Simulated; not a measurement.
# GaP (P6_3mc): further runs

The runs below take GaP through single point, equation of state, with LDA.

Program: an electronic-structure code. These are calculated values, not measurements. Logs are shortened: lines on timing, memory, paths and dates and some standing lists are left out, and cuts for length are marked.

## (1) Starting point

Symmetry: P6_3mc, No. 186, hexagonal system. The conventional cell has a = 3.842 Å, b = 3.842 Å, c = 6.333 Å, α = 90.00°, β = 90.00°, γ = 120.00°. Ga (site symmetry 3m) has 4 P at 2.36 to 2.37 Å as nearest neighbours. P (site symmetry 3m) has 4 Ga at 2.36 to 2.37 Å as nearest neighbours.

Measurements of this composition are mostly on another form, of space group No. 216.

## (2) Single point, LDA, 19.02 Å³/atom (volume scaled by 0.94)

input.yaml reads:

```yaml
crystal:
  lattice:
    - [3.7632944529, 0.0, 0.0]
    - [-1.8816472265, 3.2591085982, 0.0]
    - [0.0, 0.0, 6.2036529297]
  atoms:
    - { symbol: Ga, position: [0.3333333333, 0.6666666667, 5.449e-05] }
    - { symbol: Ga, position: [0.6666666667, 0.3333333333, 0.50005449] }
    - { symbol: P, position: [0.3333333333, 0.6666666667, 0.37394551] }
    - { symbol: P, position: [0.6666666667, 0.3333333333, 0.87394551] }
kpoints:
  mp_grid: { grid: [8, 8, 4] }
scf:
  occupations: { method: fermi_dirac, width: 0.05 }
hamiltonian:
  xc: lda
  pseudopotentials: { kind: all_electron, lapw: { basis_error: 0.002 } }
output:
  forces: true
  stress: true
  eigenvalues: true
```

Potentials or basis: all-electron LAPW, scalar-relativistic.

Started as:

```sh
$ dft run input.yaml --threads 2 --pin off --max-ram 8192MiB --backend cpu --events-out ev --progress --plain --runs-dir out
```

The log of the run:

```text
Warning: RAYON_NUM_THREADS=2 ignored (pool sized by the plan → 2); use --threads N
LAPW: plane waves up to 8.418 Å⁻¹, error target 2.0e-3 eV per atom; small_component_spin mean_spin; P in spheres of 1.035 Å, 13 of its electrons in bands, Dirac shells []; Ga in spheres of 1.274 Å, 21 of its electrons in bands, Dirac shells [] (how accurate: hamiltonian.pseudopotentials.lapw.basis_error, Limitations)
Engine: dft, x86_64-unknown-linux-gnu
Pseudopotentials: kind: all_electron
Pseudopotential: Ga, LAPW, valence charge 21, lapw/all_electron/scalar/gaussian/Ga, Koelling and Harmon's equation, gaussian nucleus
Pseudopotential: P, LAPW, valence charge 13, lapw/all_electron/scalar/gaussian/P, Koelling and Harmon's equation, gaussian nucleus
Functional definition: SPW92
  exchange = slater_x
  correlation = pw_c
Crystal: 4 atoms, lattice volume = 76.088 Å³
Basis set: ecut = 270.01689314527135 eV, 761 PW (Γ), exchange–correlation at level 2
Bands: 41, of which v1, the nominal top of the filled ones, is band 34 counted from 1 (33 counted from 0)
Symmetry: 12 space group operations
Space group: P63mc (ITA 186), of the structure as read, at distance tolerance 4.2e-5 Å
k-points: 30 of 256 (time reversal used)
Non-local potential: Ga, projectors of the file, none
Non-local potential: P, projectors of the file, none
Initial density: superposition of atomic densities (chi_scale 0.1, normalization cell, long waves kept (reshape's long-wave potential 0.00 eV rms))
Initial wavefunctions: plane waves of lowest kinetic energy (no species holds an atomic orbital)
Functional: x = slater, c = lda
iter 1 solved again at ethr=2.43e-3 eV; its pass at ethr=1.00e-1 eV (dr2=1.66e0 eV) is discarded
SCF iter   1: F=—  HF=-124208.780647 eV  |F-HF|=—  |Δ(HF+E_count)|=         —  Δρ=4.09e-2  dr2=1.66e0  ethr=2.43e-3  ⟨swp⟩=2.0  Hψ=8299  notcnv=0
preconditioner: auto → Resta (q_TF=auto, 2.678 Å⁻¹)  ε∞=3.9  [insulator: Δε(μ)=1.776 eV  Ē_g=14.902 eV  σ=0.050 eV  W_gap=1.00  n_scr=22 (ndim 8)  ℏωp=25.5 eV  f_vac=0.024  D(μ)=0.00/eV (n_scr^D=0)  ε∞_Penn≈3.9]
SCF iter   2: F=—  HF=-124208.272801 eV  |F-HF|=—  |Δ(HF+E_count)|=   5.08e-1  Δρ=2.19e-2  dr2=4.47e-1  ethr=2.43e-3  ⟨swp⟩=2.0  Hψ=3571  notcnv=0
SCF iter   3: F=—  HF=-124208.162271 eV  |F-HF|=—  |Δ(HF+E_count)|=   1.11e-1  Δρ=9.92e-3  dr2=1.03e-1  ethr=6.57e-4  ⟨swp⟩=2.1  Hψ=3574  notcnv=0
SCF iter   4: F=—  HF=-124208.109233 eV  |F-HF|=—  |Δ(HF+E_count)|=   5.30e-2  Δρ=3.64e-3  dr2=1.72e-2  ethr=1.51e-4  ⟨swp⟩=2.0  Hψ=3570  notcnv=0
iter 5 solved again at ethr=1.71e-6 eV; its pass at ethr=2.53e-5 eV (dr2=1.16e-3 eV) is discarded
SCF iter   5: F=—  HF=-124208.103674 eV  |F-HF|=—  |Δ(HF+E_count)|=         —  Δρ=1.04e-3  dr2=1.16e-3  ethr=1.71e-6  ⟨swp⟩=2.0  Hψ=5884  notcnv=0
the basis was enlarged: its passes take 4.0 MiB over the memory plan, 2 of 2 planned eigensolver slots
SCF iter   6: F=—  HF=-124208.103855 eV  |F-HF|=—  |Δ(HF+E_count)|=   1.81e-4  Δρ=2.39e-4  dr2=5.91e-5  ethr=1.71e-6  ⟨swp⟩=2.0  Hψ=3360  notcnv=0
SCF iter   7: F=—  HF=-124208.103863 eV  |F-HF|=—  |Δ(HF+E_count)|=   7.58e-6  Δρ=6.40e-5  dr2=3.93e-6  ethr=8.69e-8  ⟨swp⟩=2.7  Hψ=3396  notcnv=0
SCF iter   8: F=-124208.103865 eV  HF=-124208.103865 eV  |F-HF|=3.28e-8  |Δ(HF+E_count)|=   2.07e-6  Δρ=9.08e-6  dr2=6.97e-8  ethr=5.78e-9  ⟨swp⟩=3.0  Hψ=3429  notcnv=0
SCF 1 converged in 8 iterations: F = -124208.103865 eV  dr2 = 6.97e-8
SCF converged after 8 iterations
Free energy (F): -124208.103865 eV
Harris-Foulkes:  -124208.103865 eV  (|F-HF|=3.28e-8)
Internal energy: -124208.103865 eV  (E = F + TS)
E sigma→0 (E₀):  -124208.103865 eV
Entropy (-TS):   -0.000000 eV (-0.000 meV/atom)
Fermi energy:    9.923009 eV
--- Per-component energies (eV) ---
  E_band       = -3537.786424
  E_kinetic    = 126297.642844
  E_xc         = -5169.106947
  E_electrostatic = -245336.639761  (all electrons and nuclei)
  E_smearing   = -0.000000  (= −TS)
  E_closure    = 0.000000  (closes the sum)
  E_atoms      = -124187.287862  (free atoms, spherical and without spin; not in F)
  Σ components = -124208.103865   (vs F -124208.103865, Δ=0.00e0)
  Basis errors (estimates in eV, not in F): energy 8.7e-4 per atom: plane waves 7.9e-4 (4.7e-4 summed), levels above the bands 1.6e-50, relativity 4.3e-9, radial functions 7.6e-5, core shells 1.3e-10; eigenvalues (radial functions only) 1.8e-6; not estimated: angular momenta, meshes, grids; target (lapw.basis_error) 2.0e-3; muffin-tin radii P 1.035 Å, Ga 1.274 Å
--- Forces (eV/Å), atoms counted from 1 ---
  atom   1  Ga    -0.00000000     0.00000000     0.01458276
  atom   2  Ga     0.00000000    -0.00000000     0.01458276
  atom   3  P     -0.00000000     0.00000000    -0.01458385
  atom   4  P      0.00000000    -0.00000000    -0.01458385
  max |Σ_I F_I| component: 2.18e-6 eV/Å
--- Stress (GPa, compression-positive) ---
        2.746353       0.000000       0.000000
       -0.000000       2.746353       0.000000
        0.000000       0.000000       2.837451
  P = ⅓ Tr σ = 2.7767 GPa (27.767 kbar)
--- Band table (eV; the first three rows and the last of 30) ---
  k-point 0: bands = ["-157.6574", "-157.6574", "-133.4174", "-133.4174", "-108.9991", "-108.9991", "-108.9942", "-108.9942", "-108.9942", "-108.9942", "-84.6409", "-84.6408", "-84.6399", "-84.6399", "-84.6399", "-84.6399", "-5.7015", "-5.6009", "-5.5948", "-5.5948", "-5.5777", "-5.5777", "-5.4942", "-5.4942", "-5.4691", "-5.4691", "-3.8250", "-1.5458", "2.0902", "7.9386", "7.9386", "9.0980", "9.3032", "9.3032", "10.6571", "11.4343", "12.8034", "12.8034", "13.2241", "14.7927", "14.7927"]
  k-point 1: bands = ["-157.6574", "-157.6574", "-133.4174", "-133.4174", "-108.9991", "-108.9991", "-108.9942", "-108.9942", "-108.9942", "-108.9942", "-84.6409", "-84.6408", "-84.6399", "-84.6399", "-84.6399", "-84.6399", "-5.6881", "-5.6175", "-5.5930", "-5.5930", "-5.5809", "-5.5809", "-5.4899", "-5.4899", "-5.4722", "-5.4722", "-3.6077", "-2.1075", "3.0429", "7.4198", "8.0976", "8.0976", "9.0456", "9.0456", "10.8646", "12.1954", "13.0285", "13.0285", "13.5428", "14.3695", "14.3695"]
  k-point 2: bands = ["-157.6574", "-157.6574", "-133.4174", "-133.4174", "-108.9991", "-108.9991", "-108.9942", "-108.9942", "-108.9942", "-108.9942", "-84.6409", "-84.6409", "-84.6399", "-84.6399", "-84.6399", "-84.6399", "-5.6542", "-5.6542", "-5.5876", "-5.5876", "-5.5876", "-5.5876", "-5.4805", "-5.4805", "-5.4805", "-5.4805", "-2.9884", "-2.9884", "5.0614", "5.0614", "8.5258", "8.5258", "8.5258", "8.5258", "11.4656", "11.4656", "13.6156", "13.6156", "13.6156", "13.6156", "15.7073"]
  k-point 29: bands = ["-157.6574", "-157.6574", "-133.4174", "-133.4174", "-108.9991", "-108.9991", "-108.9942", "-108.9942", "-108.9942", "-108.9942", "-84.6409", "-84.6409", "-84.6399", "-84.6399", "-84.6399", "-84.6399", "-5.7117", "-5.7117", "-5.5537", "-5.5537", "-5.5501", "-5.5501", "-5.4909", "-5.4909", "-5.4797", "-5.4797", "-0.7921", "-0.7921", "2.2291", "2.2291", "5.1452", "5.1452", "7.3515", "7.3515", "11.6755", "11.6755", "14.0375", "14.0375", "14.9844", "14.9844", "17.4144"]
```

Run time: 29 s. Hardware: 2 threads of Intel Xeon at 2.50GHz (Skylake/Cascade Lake), shared host; peak memory 0.41 GiB.

Results:

* Free energy: -124208.1039 eV
* Pressure: 2.8 GPa
* Largest force: 0.015 eV/Å
* Band gap on the k mesh: 1.28 eV, indirect (least direct gap 1.35 eV)

## (3) Single point, LDA, 19.43 Å³/atom (volume scaled by 0.96)

Changes to input.yaml since step 2:

```diff
@@ -2,5 +2,5 @@
   lattice:
-    - [3.7632944529, 0.0, 0.0]
-    - [-1.8816472265, 3.2591085982, 0.0]
-    - [0.0, 0.0, 6.2036529297]
+    - [3.7897973998, 0.0, 0.0]
+    - [-1.8948986999, 3.2820608234, 0.0]
+    - [0.0, 0.0, 6.2473420659]
   atoms:
```

Potentials or basis: all-electron LAPW, scalar-relativistic.

Started as:

```sh
$ dft run input.yaml --threads 2 --pin off --max-ram 8192MiB --backend cpu --events-out ev --progress --plain --runs-dir out
```

It took 31 s on 2 threads of Intel Xeon at 2.50GHz (Skylake/Cascade Lake), shared host; peak memory 0.41 GiB.

It converged, with:

| Item | Value |
| --- | --- |
| Free energy | -124208.1213 eV |
| Pressure | 0.7 GPa |
| Largest force | 0.006 eV/Å |
| Band gap on the k mesh | 1.30 eV, direct |

## (4) Single point, LDA, 19.83 Å³/atom (volume scaled by 0.98)

Changes to input.yaml since step 3:

```diff
@@ -2,5 +2,5 @@
   lattice:
-    - [3.7897973998, 0.0, 0.0]
-    - [-1.8948986999, 3.2820608234, 0.0]
-    - [0.0, 0.0, 6.2473420659]
+    - [3.8159347595, 0.0, 0.0]
+    - [-1.9079673797, 3.3046964409, 0.0]
+    - [0.0, 0.0, 6.2904285451]
   atoms:
```

Started as:

```sh
$ dft run input.yaml --threads 2 --pin off --max-ram 8192MiB --backend cpu --events-out ev --progress --plain --runs-dir out
```

Run time: 31 s. Hardware: 2 threads of Intel Xeon at 2.50GHz (Skylake/Cascade Lake), shared host; peak memory 0.4 GiB.

Results (log left out):

| Property | Result |
| --- | --- |
| Free energy | -124208.1190 eV |
| Pressure | -1.1 GPa |
| Band gap on the k mesh | 1.25 eV, direct |

## (5) Single point, LDA, 20.24 Å³/atom

Changes to input.yaml since step 4:

```diff
@@ -2,5 +2,5 @@
   lattice:
-    - [3.8159347595, 0.0, 0.0]
-    - [-1.9079673797, 3.3046964409, 0.0]
-    - [0.0, 0.0, 6.2904285451]
+    - [3.8417188846, 0.0, 0.0]
+    - [-1.9208594423, 3.3270261483, 0.0]
+    - [0.0, 0.0, 6.33293273]
   atoms:
```

Started as:

```sh
$ dft run input.yaml --threads 2 --pin off --max-ram 8192MiB --backend cpu --events-out ev --progress --plain --runs-dir out
```

Wall time 31 s (2 threads of Intel Xeon at 2.50GHz (Skylake/Cascade Lake), shared host); peak memory 0.4 GiB.

It converged, with:

- Free energy: -124208.0993 eV
- Pressure: -2.7 GPa
- Largest force: 0.008 eV/Å
- Band gap on the k mesh: 1.19 eV, direct

## (6) Single point, LDA, 20.64 Å³/atom (volume scaled by 1.02)

Changes to input.yaml since step 5:

```diff
@@ -2,5 +2,5 @@
   lattice:
-    - [3.8417188846, 0.0, 0.0]
-    - [-1.9208594423, 3.3270261483, 0.0]
-    - [0.0, 0.0, 6.33293273]
+    - [3.867161473, 0.0, 0.0]
+    - [-1.9335807365, 3.3490600762, 0.0]
+    - [0.0, 0.0, 6.3748739041]
   atoms:
```

Potentials or basis: all-electron LAPW, scalar-relativistic.

Started as:

```sh
$ dft run input.yaml --threads 2 --pin off --max-ram 8192MiB --backend cpu --events-out ev --progress --plain --runs-dir out
```

It took 29 s on 2 threads of Intel Xeon at 2.50GHz (Skylake/Cascade Lake), shared host; peak memory 0.4 GiB.

It converged, with:

| Quantity | Value |
| --- | --- |
| Free energy | -124208.0639 eV |
| Pressure | -4.2 GPa |
| Largest force | 0.014 eV/Å |
| Band gap on the k mesh | 1.14 eV, direct |

## (7) Single point, LDA, 21.05 Å³/atom (volume scaled by 1.04)

Changes to input.yaml since step 6:

```diff
@@ -2,5 +2,5 @@
   lattice:
-    - [3.867161473, 0.0, 0.0]
-    - [-1.9335807365, 3.3490600762, 0.0]
-    - [0.0, 0.0, 6.3748739041]
+    - [3.8922736148, 0.0, 0.0]
+    - [-1.9461368074, 3.3708078289, 0.0]
+    - [0.0, 0.0, 6.4162703492]
   atoms:
```

Started as:

```sh
$ dft run input.yaml --threads 2 --pin off --max-ram 8192MiB --backend cpu --events-out ev --progress --plain --runs-dir out
```

Run time: 29 s. Hardware: 2 threads of Intel Xeon at 2.50GHz (Skylake/Cascade Lake), shared host; peak memory 0.4 GiB.

It converged, with:

```yaml
Free_energy: -124208.0147 eV
Pressure: -5.5 GPa
Largest_force: 0.020 eV/Å
Band_gap_on_the_k_mesh: 1.09 eV, direct
```

## (8) Single point, LDA, 21.45 Å³/atom (volume scaled by 1.06)

Changes to input.yaml since step 7:

```diff
@@ -2,5 +2,5 @@
   lattice:
-    - [3.8922736148, 0.0, 0.0]
-    - [-1.9461368074, 3.3708078289, 0.0]
-    - [0.0, 0.0, 6.4162703492]
+    - [3.9170658349, 0.0, 0.0]
+    - [-1.9585329174, 3.3922785213, 0.0]
+    - [0.0, 0.0, 6.457139415]
   atoms:
```

Started as:

```sh
$ dft run input.yaml --threads 2 --pin off --max-ram 8192MiB --backend cpu --events-out ev --progress --plain --runs-dir out
```

Wall time 28 s (2 threads of Intel Xeon at 2.50GHz (Skylake/Cascade Lake), shared host); peak memory 0.4 GiB.

The run converged. Its results:

| Property | Result |
| --- | --- |
| Free energy | -124207.9530 eV |
| Pressure | -6.7 GPa |
| Largest force | 0.026 eV/Å |
| Band gap on the k mesh | 1.05 eV, direct |

## (9) Equation of state, LDA

Potentials or basis: all-electron LAPW, scalar-relativistic.

No new run: the results of the series are fitted here.

Results:

| Property | Result |
| --- | --- |
| Equilibrium volume | 19.58 Å³/atom |
| Bulk modulus at fixed shape and positions | 90 GPa |
| Pressure derivative of the bulk modulus | 4.5 |

Energy against volume, from the lowest point:
```
volume (Å³/atom)  energy (meV/atom)
          19.022               4.35
          19.427               0.00
          19.831               0.56
          20.236               5.49
          20.641              14.33
          21.046              26.65
          21.450              42.08
```

Caveat: the cell was scaled at fixed shape and fractional positions, which overstates the stiffness of a crystal with free parameters, most of all of layers and chains.
